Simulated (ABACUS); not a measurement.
# FeCo (Wairauite) (Pm-3m) in ABACUS: equation of state

How stiff is FeCo (Wairauite) in PBE, and what volume does it want? The cell is scaled to several volumes.

All numbers are computed with ABACUS 3.10.1; they aren't measurements. Logs are shortened: lines on timing, memory, paths and dates and some standing lists are left out, and cuts for length are marked.

### Step 1. The crystal as given

The structure is cubic, space group Pm-3m (No. 221). The conventional cell has a = 2.857 Å, b = 2.857 Å, c = 2.857 Å, α = 90.00°, β = 90.00°, γ = 90.00°. Co (site symmetry m-3m) is surrounded by 8 Fe at 2.47 Å. Fe (site symmetry m-3m) has 8 Co at 2.47 Å as nearest neighbours.

### Step 2. Equation of state, PBE, collinear spin, ferromagnetic start, 10.96 Å³/atom (volume scaled by 0.94)

File INPUT:

```
INPUT_PARAMETERS
suffix              FeCo
calculation         scf
basis_type          pw
pseudo_dir          ./
symmetry            1
dft_functional      pbe
ecutwfc             97
pseudo_rcut         10
nspin               2
nbands              24
ks_solver           dav
smearing_method     fd
smearing_sigma      0.00367493
scf_thr             1e-08
scf_nmax            100
mixing_type         broyden
mixing_beta         0.4
cal_force           1
cal_stress          1
kpar                4
```

File STRU:

```
ATOMIC_SPECIES
Co 58.9332 Co.upf
Fe 55.8450 Fe.upf

LATTICE_CONSTANT
1.8897261246

LATTICE_VECTORS
2.7986775126 0.0000000000 0.0000000000
0.0000000000 2.7986775126 0.0000000000
0.0000000000 0.0000000000 2.7986775126

ATOMIC_POSITIONS
Direct

Co
0.0
1
0.0000000000 0.0000000000 0.0000000000 1 1 1 mag 2

Fe
0.0
1
0.5000000000 0.5000000000 0.5000000000 1 1 1 mag 3
```

File KPT:

```
K_POINTS
0
Gamma
9 9 9 0 0 0
```

Potentials or basis: PseudoDojo NC SR 0.4.1 PBE standard, plane waves.

Launch:

```
$ OMP_NUM_THREADS=1 mpirun -np 4 abacus > log
```

running log:

```text
ABACUS v3.10.1

               Atomic-orbital Based Ab-initio Computation at UStc

 ------------------------------------------------------------------------------------

 READING GENERAL INFORMATION
                           global_out_dir = OUT.FeCo/
                           global_in_card = INPUT
                               pseudo_dir = ./
                              orbital_dir =
                                    DSIZE = 4
                                    GSIZE = 1

 READING UNITCELL INFORMATION
                                    ntype = 2
                  lattice constant (Bohr) = 1.88973
              lattice constant (Angstrom) = 1

 READING ATOM TYPE 1
                               atom label = Co
                      L=0, number of zeta = 1
                      L=1, number of zeta = 1
                      L=2, number of zeta = 1
             number of atom for this type = 1
               magnetization of element 1 = 2

 READING ATOM TYPE 2
                               atom label = Fe
                      L=0, number of zeta = 1
                      L=1, number of zeta = 1
                      L=2, number of zeta = 1
             number of atom for this type = 1
               magnetization of element 2 = 3

                        TOTAL ATOM NUMBER = 2
DIRECT COORDINATES
    atom                   x                   y                   z     mag                  vx                  vy                  vz
taud_Co1            0.0000000000        0.0000000000        0.0000000000  2.0000        0.0000000000        0.0000000000        0.0000000000
taud_Fe1            0.5000000000        0.5000000000        0.5000000000  3.0000        0.0000000000        0.0000000000        0.0000000000

                          Volume (Bohr^3) = 147.93
                             Volume (A^3) = 21.9209

 Lattice vectors: (Cartesian coordinate: in unit of a_0)
             +2.79868                  +0                  +0
                   +0            +2.79868                  +0
                   +0                  +0            +2.79868
 Reciprocal vectors: (Cartesian coordinate: in unit of 2 pi/a_0)
            +0.357312                  -0                  +0
                   -0           +0.357312                  -0
                   +0                  -0           +0.357312
 The esolver type has been set to : ksdft_pw

                PAO radial cut off (Bohr) = 10

 Read in pseudopotential file is Co.upf
                     pseudopotential type = NC
          exchange-correlation functional = PBE
                 nonlocal core correction = 1
                        valence electrons = 17
                                     lmax = 2
                           number of zeta = 4
                     number of projectors = 6
                           L of projector = 0
[... 5 lines left out ...]
                PAO radial cut off (Bohr) = 10

 Read in pseudopotential file is Fe.upf
                     pseudopotential type = NC
          exchange-correlation functional = PBE
                 nonlocal core correction = 1
                        valence electrons = 16
                                     lmax = 2
                           number of zeta = 4
                     number of projectors = 6
                           L of projector = 0
                           L of projector = 0
                           L of projector = 1
                           L of projector = 1
                           L of projector = 2
                           L of projector = 2
     initial pseudo atomic orbital number = 20
 The readin total magnetization is 5

 SETUP THE ELECTRONS NUMBER
            electron number of element Co = 17
      total electron number of element Co = 17
            electron number of element Fe = 16
      total electron number of element Fe = 16
            AUTOSET number of electrons:  = 33
                           occupied bands = 17
                                   NBANDS = 24
                                   NLOCAL = 18

%%%%%%%%%%%%%%%%%%%%%%%%%%%%%%%%%%%%%%%%%%%%%%%%%%%%%%%%%%%%%%%%%%%%%%%%%%%%%%%%%%%%%%%%%%%%%%%%%%%%%%%%%%
 Warning: the number of valence electrons in pseudopotential > 9 for Co: [Ar] 3d7 4s2
 Warning: the number of valence electrons in pseudopotential > 8 for Fe: [Ar] 3d6 4s2
 Pseudopotentials with additional electrons can yield (more) accurate outcomes, but may be less efficient.
 If you're confident that your chosen pseudopotential is appropriate, you can safely ignore this warning.
%%%%%%%%%%%%%%%%%%%%%%%%%%%%%%%%%%%%%%%%%%%%%%%%%%%%%%%%%%%%%%%%%%%%%%%%%%%%%%%%%%%%%%%%%%%%%%%%%%%%%%%%%%

 SETUP THE PLANE WAVE BASIS
 energy cutoff for charge/potential (unit:Ry) = 388
            fft grid for charge/potential = [ 36, 36, 36 ]
[... 55 lines left out ...]

 SETUP K-POINTS
                                    nspin = 2
                   Input type of k points = Monkhorst-Pack(Gamma)
                                   nkstot = 729
                       right hand lattice = 1
(for reciprocal lattice: )
                             BRAVAIS TYPE = 1
                     BRAVAIS LATTICE NAME = 01. Cubic P (simple)
                                    ibrav = 1
                       right hand lattice = 1
(for k-lattice: )
                             BRAVAIS TYPE = 1
                     BRAVAIS LATTICE NAME = 01. Cubic P (simple)
                                    ibrav = 1
                       right hand lattice = 1
                        ROTATION MATRICES = 48
                               nkstot_ibz = 35
K-POINTS REDUCTION ACCORDING TO SYMMETRY
     IBZ    DIRECT_X    DIRECT_Y    DIRECT_Z  WEIGHT  ibz2bz
       1  0.00000000  0.00000000  0.00000000  0.0014       0
       2  0.11111111  0.00000000  0.00000000  0.0082       1
       3  0.22222222  0.00000000  0.00000000  0.0082       2
       4  0.33333333  0.00000000  0.00000000  0.0082       3
       5  0.44444444  0.00000000  0.00000000  0.0082       4
       6  0.11111111  0.11111111  0.00000000  0.0165      10
[... 22 lines left out ...]
      29  0.33333333  0.33333333  0.22222222  0.0329     192
      30  0.44444444  0.33333333  0.22222222  0.0658     193
[... 5 further k points ...]

                               nkstot now = 35
[... K-POINTS DIRECT COORDINATES: 35 rows ...]

           k-point number in this process = 9
       minimum distributed K point number = 8
[... stars of the k points ...]
                             nks(nspin=2) = 18
                          nkstot(nspin=2) = 70

[... K-POINTS CARTESIAN COORDINATES: 18 rows ...]

[... K-POINTS DIRECT COORDINATES: 18 rows ...]

 SETUP PLANE WAVES FOR WAVE FUNCTIONS
     energy cutoff for wavefunc (unit:Ry) = 97
              fft grid for wave functions = [ 36, 36, 36 ]
                    number of plane waves = 2801
                         number of sticks = 241

 PARALLEL PW FOR WAVE FUNCTIONS
     PROC   COLUMNS(POT)             PW
        1            241           2801
 --------------- sum -------------------
        1            241           2801

 SETUP NONLOCAL PSEUDOPOTENTIALS IN PLANE WAVE BASIS
 Co non-local projectors:
 projector 1 L=0
 projector 2 L=0
 projector 3 L=1
 projector 4 L=1
 projector 5 L=2
 projector 6 L=2
 Fe non-local projectors:
 projector 1 L=0
 projector 2 L=0
 projector 3 L=1
 projector 4 L=1
 projector 5 L=2
 projector 6 L=2
      TOTAL NUMBER OF NONLOCAL PROJECTORS = 36

 Init Non-Local PseudoPotential table :
 Init Non-Local-Pseudopotential done.

                                     npwx = 2413

 Make real space PAO into reciprocal space.
       max mesh points in Pseudopotential = 1001
     dq(describe PAO in reciprocal space) = 0.01
                                    max q = 1186

 number of pseudo atomic orbitals for Co is 4
WARNING: norm of atomic wavefunction # 4 of atomic type Co is 0.999928, renormalized

 number of pseudo atomic orbitals for Fe is 4
WARNING: norm of atomic wavefunction # 4 of atomic type Fe is 0.999905, renormalized

 -------------------------------------------
 SELF-CONSISTENT
 -------------------------------------------
                                 init_chg = atomic

 PW ALGORITHM --------------- ION=   1  ELEC=   1--------------------------------
 Notice: Threshold on eigenvalues was too large.
 hsover_error=0.33 > DRHO=0.126463
 Origin diag ethr = 0.01
 New diag ethr = 0.000383223
          total magnetism (Bohr mag/cell) = 4.46243
       absolute magnetism (Bohr mag/cell) = 4.49627
                        nelec for spin up = 18.7312
                      nelec for spin down = 14.2688

 Density error is 0.126882282908
                          Error Threshold = 0.000383222538839
----------------------------------------------------------
     Energy           Rydberg                 eV
----------------------------------------------------------
 E_KohnSham     -556.7110582239      -7574.4425314550
 E_Harris       -558.5014182589      -7598.8016294029
 E_Fermi        1.4721799636         20.0300359863
----------------------------------------------------------
[... 135 lines left out ...]
 Density error is 8.40287127761e-09
                          Error Threshold = 2.30736526795e-10
----------------------------------------------------------
     Energy           Rydberg                 eV
----------------------------------------------------------
 E_KohnSham     -556.7628370530      -7575.1470185662
 E_KS(sigma->0) -556.7623669349      -7575.1406222813
 E_Harris       -556.7629833116      -7575.1490085164
 E_band         -32.2556921248       -438.8612058306
 E_one_elec     -225.9196402978      -3073.7943981603
 E_Hartree      135.7723819646       1847.2780257509
 E_xc           -91.7460422743       -1248.2689438792
 E_Ewald        -374.8685962093      -5100.3489097077
 E_entropy(-TS) -0.0009402362        -0.0127925700
 E_descf        0.0000000000         0.0000000000
 E_exx          0.0000000000         0.0000000000
 E_Fermi        1.4550653741         19.7971800498
----------------------------------------------------------

 charge density convergence is achieved
 final etot is -7575.1470186 eV
 EFERMI = 19.79718005 eV

 STATE ENERGY(eV) AND OCCUPATIONS    NSPIN == 2
SPIN UP :
 1/9 kpoint (Cartesian) = 0.0000 0.0000 0.0000 (2373 pws)
       1       -76.6432     0.00137174
       2       -69.1961     0.00137174
       3       -39.9567     0.00137174
       4       -39.9567     0.00137174
       5       -39.9567     0.00137174
       6       -35.2976     0.00137174
[... 146 lines left out ...]
      23        35.4492        0.00000
      24        36.8677        0.00000

[... levels at 12 further k points ...]

------------------------------------------------------------------------------------------
 TOTAL-FORCE (eV/Angstrom)
------------------------------------------------------------------------------------------
                       Co1         0.0000000000         0.0000000000         0.0000000000
                       Fe1         0.0000000000         0.0000000000         0.0000000000
------------------------------------------------------------------------------------------

----------------------------------------------------------------
 TOTAL-STRESS (KBAR)
----------------------------------------------------------------
       107.9930503427        -0.0000000000        -0.0000000000
        -0.0000000000       107.9930503427         0.0000000000
         0.0000000000         0.0000000000       107.9930503427
----------------------------------------------------------------
 TOTAL-PRESSURE: 107.993050 KBAR

 --------------------------------------------
 !FINAL_ETOT_IS -7575.1470185662474250 eV
 --------------------------------------------
```

Wall time 15 s (4 MPI ranks of Intel Xeon Platinum 8488C (Sapphire Rapids), shared host); peak memory 0.4 GiB.

What came out:

```
Free energy            : -7575.1470 eV
Pressure               : 10.8 GPa
Band gap on the k mesh : none (metal or under the smearing width)
Net moment             : 4.46 μB per cell
Absolute moment        : 4.75 μB per cell
```

### Step 3. Equation of state, PBE, collinear spin, ferromagnetic start, 11.19 Å³/atom (volume scaled by 0.96)

INPUT is that of step 2.

Changes to STRU since step 2:

```diff
@@ -8,5 +8,5 @@
 LATTICE_VECTORS
-2.7986775126 0.0000000000 0.0000000000
-0.0000000000 2.7986775126 0.0000000000
-0.0000000000 0.0000000000 2.7986775126
+2.8183871585 0.0000000000 0.0000000000
+0.0000000000 2.8183871585 0.0000000000
+0.0000000000 0.0000000000 2.8183871585
```

KPT is that of step 2.

Potentials or basis: PseudoDojo NC SR 0.4.1 PBE standard, plane waves.

Launch:

```
$ OMP_NUM_THREADS=1 mpirun -np 4 abacus > log
```

It took 17 s on 4 MPI ranks of Intel Xeon Platinum 8488C (Sapphire Rapids), shared host; peak memory 0.4 GiB.

It converged, with:

```yaml
Free_energy: -7575.1720 eV
Pressure: 6.3 GPa
Band_gap_on_the_k_mesh: none (metal or under the smearing width)
Net_moment: 4.52 μB per cell
Absolute_moment: 4.82 μB per cell
```

### Step 4. Equation of state, PBE, collinear spin, ferromagnetic start, 11.43 Å³/atom (volume scaled by 0.98)

INPUT is that of step 3.

Changes to STRU since step 3:

```diff
@@ -8,5 +8,5 @@
 LATTICE_VECTORS
-2.8183871585 0.0000000000 0.0000000000
-0.0000000000 2.8183871585 0.0000000000
-0.0000000000 0.0000000000 2.8183871585
+2.8378249256 0.0000000000 0.0000000000
+0.0000000000 2.8378249256 0.0000000000
+0.0000000000 0.0000000000 2.8378249256
```

KPT is that of step 3.

Launch:

```
$ OMP_NUM_THREADS=1 mpirun -np 4 abacus > log
```

Run time: 17 s. Hardware: 4 MPI ranks of Intel Xeon Platinum 8488C (Sapphire Rapids), shared host; peak memory 0.4 GiB.

The run converged. Its results:

- Free energy: -7575.1846 eV
- Pressure: 2.3 GPa
- Band gap on the k mesh: none (metal or under the smearing width)
- Net moment: 4.57 μB per cell
- Absolute moment: 4.88 μB per cell

(Continued in part 2 of 2.)
